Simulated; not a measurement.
**All-electron card of CaZn2P2**

```xyz
5
Lattice="4.0380 0.0000 0.0000 -2.0190 3.4970 0.0000 0.0000 0.0000 6.8360" Properties=species:S:1:pos:R:3 pbc="T T T"
Ca    0.0000    0.0000    0.0000
Zn    0.0000    2.3313    4.3190
Zn    2.0190    1.1657    2.5170
P     0.0000    2.3313    1.7815
P     2.0190    1.1657    5.0545
```

Atom numbers follow the list: Ca1, Zn2, Zn3, P4, P5.

The cell is COD entry 7221217, as deposited and not checked against the literature; nothing was relaxed.

Methods: DFT, PBE, all-electron LAPW, scalar-relativistic; DFT, PBE, PAW with the program's default frozen-core files, scalar-relativistic; DFT, PBE, all-electron PAW with datasets made for the crystal, scalar-relativistic.

For LAPW: a Γ-centred 10×10×5 k mesh, Fermi–Dirac smearing of 0.05 eV, basis error target 0.5 meV/atom, no spin polarisation. PAW takes a cutoff of 420 eV at this cell. The crystal-made all-electron datasets (AE datasets) take a cutoff of 240 eV at this cell. The runs share mesh, smearing and spin set-up. Values come from LAPW unless marked.

| Property | Result |
| --- | --- |
| Band gap | 0.88 eV, indirect from Γ to M (0.5, 0, 0) |
| Stress xx, yy, zz (compression positive) | 0.11, 0.11, -0.01 GPa |
| Largest force | 0.064 eV/Å on P4 |
| Smallest direct gap on the path | 1.02 eV |
| Löwdin charges (with 0.81 e of the cell spilling out of the atomic basis, so their sizes and signs hang on that basis) | Ca1 1.56, Zn2 1.20, P4 -1.58 e |
| Bader charges (from the PAW run) | Ca1 +1.40, Zn2 +0.57, P4 -1.27 e |
| Field gradients Vzz (crystal-made datasets) | Ca1 -0.02 (η = 0.00), Zn2 1.28 (η = 0.00), P4 -0.49 (η = 0.00) in 10²¹ V/m² |
| Volume per atom | 19.31 Å³ |
| Pressure at this cell | 0.07 GPa |

Timing: 3 timed runs behind this (inputs of 5 atoms) took 19 to 45 s of wall time each, on 2 threads (processor not recorded). The program was a development build.
